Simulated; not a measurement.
# SiC (Moissanite): a point defect seen from the nuclei (Sb on a Si site)

How do the nuclei near a point defect see it? The defect is Sb on a Si site in SiC (Moissanite) (cell charge 0), first unrelaxed. The cell is a supercell built from a COD entry. Planned: a relaxation, then r2SCAN, then a check of algorithm with beta with ndim.

Program: an electronic-structure code. Level of theory: DFT, PBE, plane-wave PAW, default files, scalar-relativistic, as far as a step names no other. These are calculated values, not measurements.

## Step 1: Starting point

It takes space group P1 (No. 1, triclinic). The conventional cell has a = 6.152 Å, b = 8.138 Å, c = 10.096 Å, α = 90.00°, β = 90.00°, γ = 100.89°. Sb (site symmetry 1) has 4 C at 1.82 to 1.91 Å as nearest neighbours. Si (site symmetry 1) is surrounded by 4 C at 1.87 to 1.94 Å. Only part of the 48 independent sites is listed.

Structure file:

```cif
data_structure
_symmetry_space_group_name_H-M 'P1'
_symmetry_Int_Tables_number 1
_cell_length_a 6.1520
_cell_length_b 8.1383
_cell_length_c 10.0960
_cell_angle_alpha 90.000
_cell_angle_beta 90.000
_cell_angle_gamma 100.893
_cell_volume 496.37
loop_
_atom_site_label
_atom_site_type_symbol
_atom_site_symmetry_multiplicity
_atom_site_Wyckoff_symbol
_atom_site_fract_x
_atom_site_fract_y
_atom_site_fract_z
_atom_site_occupancy
Sb1 Sb 1 a 0.94444 0.77778 0.98811 1
Si1 Si 1 a 0.94444 0.77778 0.50000 1
Si2 Si 1 a 0.61111 0.44444 0.00000 1
Si3 Si 1 a 0.61111 0.44444 0.50000 1
Si4 Si 1 a 0.27778 0.11111 0.00000 1
Si5 Si 1 a 0.27778 0.11111 0.50000 1
Si6 Si 1 a 0.44444 0.77778 0.00000 1
Si7 Si 1 a 0.44444 0.77778 0.50000 1
Si8 Si 1 a 0.11111 0.44444 0.00000 1
Si9 Si 1 a 0.11111 0.44444 0.50000 1
Si10 Si 1 a 0.77778 0.11111 0.00000 1
Si11 Si 1 a 0.77778 0.11111 0.50000 1
Si12 Si 1 a 0.22222 0.88889 0.75000 1
Si13 Si 1 a 0.22222 0.88889 0.25000 1
Si14 Si 1 a 0.88889 0.55556 0.75000 1
Si15 Si 1 a 0.88889 0.55556 0.25000 1
Si16 Si 1 a 0.55556 0.22222 0.75000 1
Si17 Si 1 a 0.55556 0.22222 0.25000 1
Si18 Si 1 a 0.72222 0.88889 0.75000 1
Si19 Si 1 a 0.72222 0.88889 0.25000 1
Si20 Si 1 a 0.38889 0.55556 0.75000 1
Si21 Si 1 a 0.38889 0.55556 0.25000 1
Si22 Si 1 a 0.05556 0.22222 0.75000 1
Si23 Si 1 a 0.05556 0.22222 0.25000 1
C1 C 1 a 0.94444 0.77778 0.80750 1
C2 C 1 a 0.94444 0.77778 0.30750 1
C3 C 1 a 0.61111 0.44444 0.80750 1
C4 C 1 a 0.61111 0.44444 0.30750 1
C5 C 1 a 0.27778 0.11111 0.80750 1
C6 C 1 a 0.27778 0.11111 0.30750 1
C7 C 1 a 0.44444 0.77778 0.80750 1
C8 C 1 a 0.44444 0.77778 0.30750 1
C9 C 1 a 0.11111 0.44444 0.80750 1
C10 C 1 a 0.11111 0.44444 0.30750 1
C11 C 1 a 0.77778 0.11111 0.80750 1
C12 C 1 a 0.77778 0.11111 0.30750 1
C13 C 1 a 0.22222 0.88889 0.55750 1
C14 C 1 a 0.22222 0.88889 0.05750 1
C15 C 1 a 0.88889 0.55556 0.55750 1
C16 C 1 a 0.88889 0.55556 0.05750 1
C17 C 1 a 0.55556 0.22222 0.55750 1
C18 C 1 a 0.55556 0.22222 0.05750 1
C19 C 1 a 0.72222 0.88889 0.55750 1
C20 C 1 a 0.72222 0.88889 0.05750 1
C21 C 1 a 0.38889 0.55556 0.55750 1
C22 C 1 a 0.38889 0.55556 0.05750 1
C23 C 1 a 0.05556 0.22222 0.55750 1
C24 C 1 a 0.05556 0.22222 0.05750 1
```

Atom 1 of the input is the impurity.

## Step 2: Relaxation of the positions

File input.yaml:

```yaml
crystal:
  lattice:
    - [6.152, 0.0, 0.0]
    - [-4.614, 7.991682426, 0.0]
    - [0.0, 0.0, 10.096]
  atoms:
    - { symbol: Sb, position: [0.1666666666, 0.2222222222, 0.0118858954], spin: 1.0 }
    - { symbol: Si, position: [0.1666666666, 0.2222222222, 0.5] }
    - { symbol: Si, position: [0.1666666666, 0.5555555556, 0.0] }
    - { symbol: Si, position: [0.1666666666, 0.5555555556, 0.5] }
    - { symbol: Si, position: [0.1666666666, 0.8888888889, 0.0] }
    - { symbol: Si, position: [0.1666666666, 0.8888888889, 0.5] }
    - { symbol: Si, position: [0.6666666666, 0.2222222222, 0.0] }
    - { symbol: Si, position: [0.6666666666, 0.2222222222, 0.5] }
    - { symbol: Si, position: [0.6666666666, 0.5555555556, 0.0] }
    - { symbol: Si, position: [0.6666666666, 0.5555555556, 0.5] }
    - { symbol: Si, position: [0.6666666666, 0.8888888889, 0.0] }
    - { symbol: Si, position: [0.6666666666, 0.8888888889, 0.5] }
    - { symbol: Si, position: [0.3333333334, 0.1111111111, 0.25] }
    - { symbol: Si, position: [0.3333333334, 0.1111111111, 0.75] }
    - { symbol: Si, position: [0.3333333334, 0.4444444444, 0.25] }
    - { symbol: Si, position: [0.3333333334, 0.4444444444, 0.75] }
    - { symbol: Si, position: [0.3333333334, 0.7777777778, 0.25] }
    - { symbol: Si, position: [0.3333333334, 0.7777777778, 0.75] }
    - { symbol: Si, position: [0.8333333334, 0.1111111111, 0.25] }
    - { symbol: Si, position: [0.8333333334, 0.1111111111, 0.75] }
    - { symbol: Si, position: [0.8333333334, 0.4444444444, 0.25] }
    - { symbol: Si, position: [0.8333333334, 0.4444444444, 0.75] }
    - { symbol: Si, position: [0.8333333334, 0.7777777778, 0.25] }
    - { symbol: Si, position: [0.8333333334, 0.7777777778, 0.75] }
    - { symbol: C, position: [0.1666666666, 0.2222222222, 0.1925] }
    - { symbol: C, position: [0.1666666666, 0.2222222222, 0.6925] }
    - { symbol: C, position: [0.1666666666, 0.5555555556, 0.1925] }
    - { symbol: C, position: [0.1666666666, 0.5555555556, 0.6925] }
    - { symbol: C, position: [0.1666666666, 0.8888888889, 0.1925] }
    - { symbol: C, position: [0.1666666666, 0.8888888889, 0.6925] }
    - { symbol: C, position: [0.6666666666, 0.2222222222, 0.1925] }
    - { symbol: C, position: [0.6666666666, 0.2222222222, 0.6925] }
    - { symbol: C, position: [0.6666666666, 0.5555555556, 0.1925] }
    - { symbol: C, position: [0.6666666666, 0.5555555556, 0.6925] }
    - { symbol: C, position: [0.6666666666, 0.8888888889, 0.1925] }
    - { symbol: C, position: [0.6666666666, 0.8888888889, 0.6925] }
    - { symbol: C, position: [0.3333333334, 0.1111111111, 0.4425] }
    - { symbol: C, position: [0.3333333334, 0.1111111111, 0.9425] }
    - { symbol: C, position: [0.3333333334, 0.4444444444, 0.4425] }
    - { symbol: C, position: [0.3333333334, 0.4444444444, 0.9425] }
    - { symbol: C, position: [0.3333333334, 0.7777777778, 0.4425] }
    - { symbol: C, position: [0.3333333334, 0.7777777778, 0.9425] }
    - { symbol: C, position: [0.8333333334, 0.1111111111, 0.4425] }
    - { symbol: C, position: [0.8333333334, 0.1111111111, 0.9425] }
    - { symbol: C, position: [0.8333333334, 0.4444444444, 0.4425] }
    - { symbol: C, position: [0.8333333334, 0.4444444444, 0.9425] }
    - { symbol: C, position: [0.8333333334, 0.7777777778, 0.4425] }
    - { symbol: C, position: [0.8333333334, 0.7777777778, 0.9425] }
magnetization:
  spin_polarized: true
kpoints:
  mp_grid: { grid: [4, 3, 2] }
scf:
  occupations: { method: fermi_dirac, width: 0.01 }
hamiltonian:
  xc: pbe
  pseudopotentials: { kind: paw }
output:
  forces: true
  stress: true
  populations: true
  efg: { quadrupole_moments_barn: { Sb: -0.543 }, contact_densities: true }
relax:
  f_tol: 0.03
  max_steps: 40
```

Command:

```console
$ dft run input.yaml --threads 4 --pin off --max-ram 10240MiB --backend cpu --events-out ev --progress --plain --runs-dir out
```

What it wrote:

```text
[... 1 line left out ...]
Warning: RAYON_NUM_THREADS=4 ignored (pool sized by the plan → 4); use --threads N
Sb: output.efg is read without spin–orbit coupling, which moves field gradients at and beside such atoms by some per cent and up to a factor of two; PAW files take it under magnetization.noncollinear and magnetization.spin_orbit
Engine: dft, x86_64-unknown-linux-gnu
Pseudopotentials: kind: paw
Pseudopotential: Sb, paw, valence charge 15, recommended cutoff 420 eV (normal), Sb.paw
Pseudopotential: Si, paw, valence charge 4, recommended cutoff 420 eV (normal), Si.paw
Pseudopotential: C, paw, valence charge 4, recommended cutoff 420 eV (normal), C.paw
Functional definition: PBE
  parameter kappa = 0.804
  parameter beta = 0.06672455060314922
  exchange = pbe_x(kappa = kappa, mu = beta*pi^2/3)
  correlation = pbe_c(beta = beta)
Crystal: 48 atoms, lattice volume = 496.368 Å³
Basis set: ecut = 420 eV, 9697 PW (Γ), exchange–correlation on 90×128×144 points (8 copies of the dense FFT grid, shifted against one another)
Bands: 150, of which v1, the nominal top of the filled ones, is band 102 counted from 1 (101 counted from 0)
Symmetry: 1 space group operations
Space group: P1 (ITA 1), of the structure as read, at distance tolerance 7.9e-5 Å
Magnetic group: BNS 1.1 (UNI 1), of the structure as read, at distance tolerance 7.9e-5 Å
k-points: 14 of 24 (time reversal used)
Non-local potential: Sb, projectors of the file, l = 0: 2, l = 1: 2, l = 2: 2, l = 3: 2
Non-local potential: Si, projectors of the file, l = 0: 2, l = 1: 2, l = 2: 2
Non-local potential: C, projectors of the file, l = 0: 2, l = 1: 2, l = 2: 1
PAW form: soft (Blöchl's): semilocal exchange-correlation on the pseudo side does not see the compensation charge
PAW one-centre angular grid: Sb, 590 points (default); XC on 64 Gauss nodes
PAW one-centre angular grid: Si, 110 points (default); XC on 64 Gauss nodes
PAW one-centre angular grid: C, 110 points (default); XC on 64 Gauss nodes
Initial density: superposition of atomic densities (chi_scale 0.1, normalization cell)
Starting moments: Σ|m| = 1 μB on 1 of 48 sites
Initial wavefunctions: pseudopotential atomic-orbital guess
Functional: x = pbe(κ = 0.804, μ = 0.2195149727645171), c = pbe(β = 0.06672455060314922)
SCF iter   1: F=—  HF=-27176.120628 eV  |F-HF|=—  |Δ(HF+E_count)|=         —  Δρ=7.81e-2 (↑7.81e-2 ↓7.78e-2)  dr2=1.44e2  dr2_m=7.70e-1  M=0.035 μB ∫|m|=0.085 μB  β_m=0.30  ethr=3.10e-3  ⟨swp⟩=6.0  Hψ=18579  notcnv=0  defer=370
preconditioner: auto → Resta (q_TF=auto, 2.351 Å⁻¹)  ε∞=4.2  [insulator: Δε(μ)=0.022 eV  Ē_g=12.910 eV  σ=0.010 eV  W_gap=0.50  n_scr=100 (ndim 8)  ℏωp=23.2 eV  f_vac=0.000  D(μ)=6.18/eV (n_scr^D=28)  ε∞_Penn≈4.2]
spin=Collinear: Resta preconditioning applied to the charge; magnetization (m = ρ↑ − ρ↓) channel mixes plain (no charge-response kernel on spin).
SCF iter   2: F=—  HF=-27145.140432 eV  |F-HF|=—  |Δ(HF+E_count)|=    3.10e1  Δρ=4.35e-2 (↑4.35e-2 ↓4.35e-2)  dr2=4.36e1  dr2_m=3.81e-1  M=0.057 μB ∫|m|=0.092 μB  β_m=0.30  ethr=3.10e-3  ⟨swp⟩=3.0  Hψ=7951  notcnv=0  defer=1120
preconditioner: auto → Kerker (q_TF=auto, 2.351 Å⁻¹)  [metal: Δε(μ)=0.011 eV  Ē_g=12.460 eV  σ=0.010 eV  W_gap=0.26  n_scr=100 (ndim 8)  ℏωp=23.2 eV  f_vac=0.000  D(μ)=8.84/eV (n_scr^D=48)]
spin=Collinear: Kerker preconditioning applied to the charge; magnetization (m = ρ↑ − ρ↓) channel mixes plain (no charge-response kernel on spin).
SCF iter   3: F=—  HF=-27132.767580 eV  |F-HF|=—  |Δ(HF+E_count)|=    1.24e1  Δρ=1.64e-2 (↑1.59e-2 ↓1.64e-2)  dr2=2.62e0  dr2_m=1.89e-1  M=0.073 μB ∫|m|=0.104 μB  β_m=0.30  ethr=3.10e-3  ⟨swp⟩=3.3  Hψ=6943  notcnv=0  defer=1134
SCF iter   4: F=—  HF=-27132.401531 eV  |F-HF|=—  |Δ(HF+E_count)|=   3.66e-1  Δρ=5.80e-3 (↑5.80e-3 ↓5.57e-3)  dr2=1.95e-1  dr2_m=9.39e-2  M=0.050 μB ∫|m|=0.074 μB  β_m=0.30  ethr=1.29e-3  ⟨swp⟩=2.0  Hψ=4973  notcnv=0  defer=1164
[... 102 lines left out ...]
  atom  29  C  V_zz =    +0.218703   η = 0.5597   by run symmetry: allowed
            electrostatic potential = -419.142871 V   contact ρ = 866.901717 e/Å³   contact ρ_s (e/Å³): all electrons -0.000001, valence -0.000001
  atom  30  C  V_zz =    +0.117727   η = 0.5754   by run symmetry: allowed
            electrostatic potential = -419.338233 V   contact ρ = 866.887113 e/Å³   contact ρ_s (e/Å³): all electrons -0.000001, valence -0.000001
  atom  31  C  V_zz =    +0.301536   η = 0.6357   by run symmetry: allowed
            electrostatic potential = -419.050545 V   contact ρ = 866.908327 e/Å³   contact ρ_s (e/Å³): all electrons -0.000000, valence -0.000000
  atom  32  C  V_zz =    +0.087266   η = 0.3193   by run symmetry: allowed
            electrostatic potential = -419.359824 V   contact ρ = 866.858412 e/Å³   contact ρ_s (e/Å³): all electrons -0.000002, valence -0.000002
  atom  33  C  V_zz =    +0.242866   η = 0.4007   by run symmetry: allowed
            electrostatic potential = -419.137378 V   contact ρ = 866.901256 e/Å³   contact ρ_s (e/Å³): all electrons +0.000000, valence -0.000000
  atom  34  C  V_zz =    +0.148725   η = 0.3262   by run symmetry: allowed
            electrostatic potential = -419.320194 V   contact ρ = 866.880369 e/Å³   contact ρ_s (e/Å³): all electrons -0.000001, valence -0.000001
  atom  35  C  V_zz =    +0.253127   η = 0.4527   by run symmetry: allowed
            electrostatic potential = -419.139924 V   contact ρ = 866.903190 e/Å³   contact ρ_s (e/Å³): all electrons -0.000000, valence -0.000000
  atom  36  C  V_zz =    +0.128976   η = 0.4757   by run symmetry: allowed
            electrostatic potential = -419.305601 V   contact ρ = 866.884713 e/Å³   contact ρ_s (e/Å³): all electrons -0.000001, valence -0.000001
  atom  37  C  V_zz =    +0.300541   η = 0.4632   by run symmetry: allowed
            electrostatic potential = -419.290419 V   contact ρ = 866.896414 e/Å³   contact ρ_s (e/Å³): all electrons -0.000000, valence -0.000000
  atom  38  C  V_zz =    +1.880733   η = 0.1884   by run symmetry: allowed
            electrostatic potential = -418.986915 V   contact ρ = 867.631905 e/Å³   contact ρ_s (e/Å³): all electrons +0.000018, valence +0.000019
  atom  39  C  V_zz =    +0.290911   η = 0.3699   by run symmetry: allowed
            electrostatic potential = -419.278243 V   contact ρ = 866.896258 e/Å³   contact ρ_s (e/Å³): all electrons +0.000000, valence +0.000000
  atom  40  C  V_zz =    +1.951460   η = 0.0894   by run symmetry: allowed
            electrostatic potential = -418.835053 V   contact ρ = 867.545234 e/Å³   contact ρ_s (e/Å³): all electrons -0.000002, valence -0.000003
  atom  41  C  V_zz =    +0.207058   η = 0.1770   by run symmetry: allowed
            electrostatic potential = -419.297767 V   contact ρ = 866.882666 e/Å³   contact ρ_s (e/Å³): all electrons -0.000000, valence -0.000000
  atom  42  C  V_zz =    -0.479169   η = 0.7748   by run symmetry: allowed
            electrostatic potential = -419.382555 V   contact ρ = 866.920112 e/Å³   contact ρ_s (e/Å³): all electrons +0.000000, valence -0.000000
  atom  43  C  V_zz =    +0.297537   η = 0.4758   by run symmetry: allowed
            electrostatic potential = -419.278671 V   contact ρ = 866.897152 e/Å³   contact ρ_s (e/Å³): all electrons -0.000000, valence -0.000000
  atom  44  C  V_zz =    +1.892208   η = 0.1423   by run symmetry: allowed
            electrostatic potential = -418.921997 V   contact ρ = 867.604674 e/Å³   contact ρ_s (e/Å³): all electrons +0.000007, valence +0.000008
  atom  45  C  V_zz =    +0.169139   η = 0.0885   by run symmetry: allowed
            electrostatic potential = -419.290109 V   contact ρ = 866.885905 e/Å³   contact ρ_s (e/Å³): all electrons +0.000001, valence +0.000001
  atom  46  C  V_zz =    -0.122875   η = 0.3522   by run symmetry: allowed
            electrostatic potential = -419.099848 V   contact ρ = 866.955131 e/Å³   contact ρ_s (e/Å³): all electrons +0.000006, valence +0.000005
  atom  47  C  V_zz =    +0.191505   η = 0.1188   by run symmetry: allowed
            electrostatic potential = -419.292345 V   contact ρ = 866.888823 e/Å³   contact ρ_s (e/Å³): all electrons +0.000001, valence +0.000001
  atom  48  C  V_zz =    -0.261226   η = 0.6647   by run symmetry: allowed
            electrostatic potential = -419.223865 V   contact ρ = 866.935784 e/Å³   contact ρ_s (e/Å³): all electrons +0.000003, valence +0.000003
--- Band table (eV; the first three rows and the last of 28) ---
[... 4 lines left out ...]
--- Relaxed structure (5 steps of the walk, 5 accepted, 0 SCFs on fresh bases) ---
  F+E_penalty+E_count = -27134.95915911 eV   max|allowed force component| = 9.627e-3 eV/Å
  atoms:
[... 48 lines left out ...]
--- Löwdin populations: 48 sites ---
  site symbol       q [e]    m [muB]
[... 48 lines left out ...]
  spilling = 0.010249 (of n_electrons = 203.000000)
```

It took 2.5 min on 4 threads of AMD EPYC 9R14 (Zen 4), shared host; peak memory 3 GiB.

Step by step:

```
step  energy change (eV)  largest force component (eV/Å)
   1              0.0000                           7.070
   2             -2.1881                           1.391
   3             -2.5077                           0.220
   4             -2.5159                           0.073
   5             -2.5168                           0.010
```

Largest displacement: 0.188 Å (atom 40, C); mean 0.049 Å.

At the end: no gap over 0.1 eV on the mesh, largest force 0.012 eV/Å, pressure 7.5 GPa.

Like atoms gathered into sites: 11 of 48, those nearest the defect, the farthest of each element and the two largest gradients.

```csv
site,atoms,distance from the defect (Å),V_zz (10²¹ V/m²),η,C_Q (MHz)
Sb,1,0.00,2.38,0.15,-31.3 (¹²¹Sb)
C38,38,2.06,1.88,0.19,–
C44,44,2.06,1.89,0.14,–
C25,25,2.07,2.09,0.01,–
C40,40,2.07,1.95,0.09,–
Si7,7,3.07,-0.88,0.09,–
Si3,3,3.11,-0.97,0.15,–
Si5,5,3.11,-0.79,0.41,–
Si9,9,3.12,-0.65,0.37,–
Si12,12,5.91,0.20,0.79,–
C41,41,6.43,0.21,0.18,–
```

C_Q = eQV_zz/h, which is 24.18 MHz for Q = 1 b and V_zz = 10²¹ V/m²; η = (V_xx − V_yy)/V_zz. Quadrupole moments are those of Pyykkö's year-2017 table. A dash under C_Q marks elements without a common quadrupolar isotope.

Direction of the V_zz axis (Cartesian unit vector):

```csv
site,atom,x,y,z
Sb,1,0.09,-0.32,0.94
Si2,2,0.02,-0.03,1.00
Si3,3,0.25,0.84,-0.49
Si4,4,-0.28,0.45,0.85
Si5,5,0.94,-0.08,-0.33
Si6,6,0.06,-0.65,0.76
Si7,7,0.02,0.87,0.49
Si8,8,-0.06,0.96,-0.28
Si9,9,-0.32,0.80,-0.51
Si10,10,0.34,0.31,0.89
```

(Continued in part 2 of 3.)
